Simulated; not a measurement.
I need a phonon calculation by linear response of BAs, space group P6_3mc. Use the program, Python API. Use: LDA, PAW, cutoff 272 eV, 6×6×4 k-points, Fermi-Dirac smearing of 0.3 eV.

```yaml
crystal:
  lattice:
    - [3.39093, 0.00000, 0.00000]
    - [-1.69547, 2.93663, 0.00000]
    - [0.00000, 0.00000, 5.60955]
  atoms:
    - { symbol: B, position: [0.33333, 0.66667, 0.37468] }
    - { symbol: B, position: [0.66667, 0.33333, 0.87468] }
    - { symbol: As, position: [0.33333, 0.66667, 0.00032] }
    - { symbol: As, position: [0.66667, 0.33333, 0.50032] }
```

`bas_dfpt.py`:
```python
from pathlib import Path

import dft
import numpy as np

system = (
    dft.Lattice.of((3.39093401, 0.0, 0.0), (-1.695467, 2.93663499, 0.0), (0.0, 0.0, 5.609546))
    .atom("B", (1 / 3, 2 / 3, 0.374676))
    .atom("B", (2 / 3, 1 / 3, 0.874676))
    .atom("As", (1 / 3, 2 / 3, 0.000323))
    .atom("As", (2 / 3, 1 / 3, 0.500323))
)

job = (
    system.calculation()
    .scf(tolerance=1e-08, max_iterations=150, extra_bands=12)
    .functional(dft.Functional.LDA)
    .basis(20 * dft.Ry)
    .occupations("fermi_dirac", width=0.3)
    .kpoints(6, 6, 4)
    .phonons("dfpt")
)
outcome = job.run(threads=1, runs_dir="runs")
ph = outcome.phonons

print("Gamma modes (1/cm):", " ".join(f"{w:.1f}" for w in ph.gamma_omega_inv_cm))
print("in meV:", " ".join(f"{w * 0.1239842:.2f}" for w in ph.gamma_omega_inv_cm))
```

```console
$ python bas_dfpt.py
DeckWarning: basis.ecutwfc = 272.11386245988 eV is below the records' recommended 420 eV, and the density's cutoff is lower with it unless basis.ecutrho_ratio is high enough to keep the records' density cutoff: compare with a run at a higher cutoff
Gamma modes (1/cm): 0.0 0.0 0.0 134.2 134.2 293.5 625.6 625.6 649.5 661.0 661.0 673.5
in meV: 0.00 0.00 0.00 16.64 16.64 36.39 77.56 77.56 80.52 81.96 81.96 83.50
```
(Warnings from the package without file and line.)

Notes:
- These settings explore the input space; cutoff and mesh may be short of convergence.
- The cutoff lies under the one recommended for these potentials.
- The cell isn't relaxed first, so the values belong to this volume.
- No non-analytic term is added, so at the zone centre the longitudinal optical modes of a polar crystal aren't split off.
- The structure comes from a database of computed cells and needn't be a stable or known phase.
- The structure is taken as given; imaginary modes can come from an unrelaxed or unstable start.
- Timing: 36 s on 1 thread of Intel(R) Xeon(R) Platinum 8259CL CPU @ 2.50GHz (Skylake/Cascade Lake), with other jobs on the host, peak memory 0.56 GiB.
